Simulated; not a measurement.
**Energy landscape near a CsI structure**

Computed with DFT PBEsol, scalar-relativistic, plane waves, PAW.

Settings: cutoff 420 eV, Γ-centred mesh 6×6×6 on the computed 2-atom cell, Gaussian smearing of 0.02 eV; no spin polarisation.

Reference cell:

```
CELL_PARAMETERS angstrom
4.56670 0.00000 0.00000
0.00000 4.56670 0.00000
0.00000 0.00000 4.56670
ATOMIC_POSITIONS crystal
Cs 0.00000 0.00000 0.00000
I 0.50000 0.50000 0.50000
```

Each variant moves atoms of this cell by the vectors given, if any (Å), and then applies a symmetric strain (tensor components, Cartesian axes). The reference cell isn't relaxed at this level. Energies are per atom at zero smearing, counted from the lowest variant. Pressure is positive in compression.

1. strain (xx yy zz yz xz xy, %) 2.06 -1.21 -1.21 -6.00 -1.61 -1.61; moves: Cs1 (0.000, 0.071, -0.071); I2 (0.000, -0.071, 0.071)
2. strain (xx yy zz yz xz xy, %) -1.31 6.14 1.58 0.00 -1.49 0.00
3. strain (xx yy zz yz xz xy, %) -2.03 -1.74 -1.50 0.50 0.06 0.49; moves: Cs1 (0.011, -0.006, -0.059); I2 (-0.011, 0.006, 0.059)
4. strain (xx yy zz yz xz xy, %) 1.74 5.30 4.19 0.45 1.15 -0.15; moves: Cs1 (-0.001, -0.047, 0.038); I2 (0.001, 0.047, -0.038)
5. no strain; moves: I2 (-0.064, 0.090, -0.101)
6. strain (xx yy zz yz xz xy, %) 0.71 2.21 0.71 0.00 0.00 0.00
7. strain (xx yy zz yz xz xy, %) -1.83 -3.33 -1.83 0.00 0.00 0.00
8. strain (xx yy zz yz xz xy, %) 4.50 4.50 4.50 0.00 0.00 0.00

```tsv
result	ΔE (meV/atom)	P (GPa)	largest force (eV/Å)	gap on mesh (eV)
A	0.0	0.44	0.00	3.88
B	22.0	-0.98	0.00	3.33
C	4.1	-0.38	0.10	3.73
D	35.2	-1.25	0.03	3.33
E	19.6	0.03	0.04	3.67
F	1.4	0.24	0.10	3.89
G	42.4	-1.39	0.00	3.35
H	7.7	-0.79	0.00	3.58
```

(1) Which variant gave which result?

Spin-orbit coupling is left out, which matters for the bands of heavy elements.

## Answers

(1) A is 7, B is 2, C is 5, D is 4, E is 1, F is 3, G is 8, H is 6. The pressure falls as the cell grows: from the smallest volume to the largest the variants are 7, 3, 1, 5, 6, 2, 4, 8.

Timing: 8 timed runs behind this (PBEsol single point; inputs of 2 atoms) needed 2.5 to 23 s of wall time each (median 8.2 s), on one thread (processor not recorded). Launch command: `dft run input.yaml --threads 1 --pin off --max-ram 1331MiB --backend cpu --events-out ev --progress --plain --runs-dir out`. The program was a development build.
